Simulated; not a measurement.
A run on Ti2O that went wrong

The input below was meant for crystalline Ti2O, with PBE, plane waves and PAW.

```yaml
crystal:
  lattice:
    - [2.9193980238, 0.0, 0.0]
    - [-1.4596990119, 2.5282728524, 0.0]
    - [0.0, 0.0, 4.713]
  atoms:
    - { symbol: Ti, position: [0.6666666667, 0.3333333333, 0.27874] }
    - { symbol: Ti, position: [0.3333333333, 0.6666666667, 0.72126] }
    - { symbol: O, position: [0.0, 0.0, 0.0] }
basis:
  ecutwfc: 420
kpoints:
  mp_grid: { grid: [18, 18, 10] }
hamiltonian:
  xc: pbe
scf:
  occupations: { method: fixed }
output:
  forces: true
  stress: true
  eigenvalues: true
```

Command:

```bash
dft run input.yaml --threads 1 --pin off --max-ram 2560MiB --backend cpu --events-out ev --progress --plain --runs-dir out
```

The program printed (HF is the Harris–Foulkes energy, dr2 the density residual in eV):

```text
Pseudopotential: Ti, paw, valence charge 12, recommended cutoff 420 eV (normal)
Pseudopotential: O, paw, valence charge 6, recommended cutoff 420 eV (normal)
Crystal: 3 atoms, lattice volume = 34.787 Å³
Basis set: ecut = 420 eV, 687 PW (Γ), exchange–correlation on 40×40×64 points (8 copies of the dense FFT grid, shifted against one another)
Bands: 19, of which v1, the nominal top of the filled ones, is band 15 counted from 1 (14 counted from 0)
Symmetry: 12 space group operations
Space group: P-3m1 (ITA 164), of the structure as read, at distance tolerance 3.3e-5 Å
k-points: 330 of 3240
Initial density: superposition of atomic densities, corrected by the library's trained network
SCF iter   1: HF=-5569.536406 eV  Δρ=7.92e-3  dr2=2.64e-2
SCF iter   2: HF=-5569.531102 eV  Δρ=3.90e-3  dr2=4.56e-3
SCF iter   3: HF=-5569.530723 eV  Δρ=2.58e-3  dr2=1.91e-3
SCF iter   4: HF=-5569.530572 eV  Δρ=1.31e-3  dr2=4.33e-4
SCF iter   5: HF=-5569.530533 eV  Δρ=4.52e-4  dr2=4.02e-5
SCF iter   6: HF=-5569.530573 eV  Δρ=9.83e-5  dr2=1.58e-6
SCF iter   7: F=-5569.530573 eV  HF=-5569.530573 eV  Δρ=1.39e-5  dr2=2.64e-8
WARN: a fill by count may have filled part of one level: at k-index 2 the highest filled band, 16.514321 eV, and the lowest empty band, 16.514321 eV, stand 1.421e-14 eV apart, within the solve's uncertainty, 3.162e-4 eV. If they are one level, whatever splits it, however little, can move the result …
SCF 1 converged in 7 iterations: F = -5569.530573 eV  dr2 = 2.64e-8
SCF converged after 7 iterations
Free energy (F): -5569.530573 eV
E sigma→0 (E₀):  -5569.530573 eV
Fermi energy:    16.638634 eV
--- Forces (eV/Å), atoms counted from 1 ---
  atom   1  Ti    -0.00000000     0.00000000    -0.85941114
  atom   2  Ti     0.00000000    -0.00000000     0.85941114
  atom   3  O      0.00000000     0.00000000     0.00000000
--- Stress (GPa, compression-positive) ---
       10.766733       0.000000      -0.000000
        0.000000      10.766733       0.000000
       -0.000000       0.000000      14.531945
  P = ⅓ Tr σ = 12.0218 GPa (120.218 kbar)
```

**Question.** The run converged, but its numbers aren't those of the intended crystal and state. Why?

**Answer.** The fault is fixed occupations on a metal. Bands cross the Fermi level, so no fixed count of filled bands holds at every k-point. The cure is a smearing.

Fix:

```diff
 scf:
-  occupations: { method: fixed }
+  occupations: { method: gaussian, width: 0.1 }
```

With the mended input the run converges and gives a pressure of 11.89 GPa, a largest force of 1.108 eV/Å, no gap. The faulty run's energy lay 13.7 meV per atom higher. The faulty run also carried warnings: band overlap at count; metallic iterate.

Time of the mended run: 20 s on 1 thread of Intel(R) Xeon(R) Processor @ 2.70GHz, with other jobs on the host, peak memory 0.47 GiB.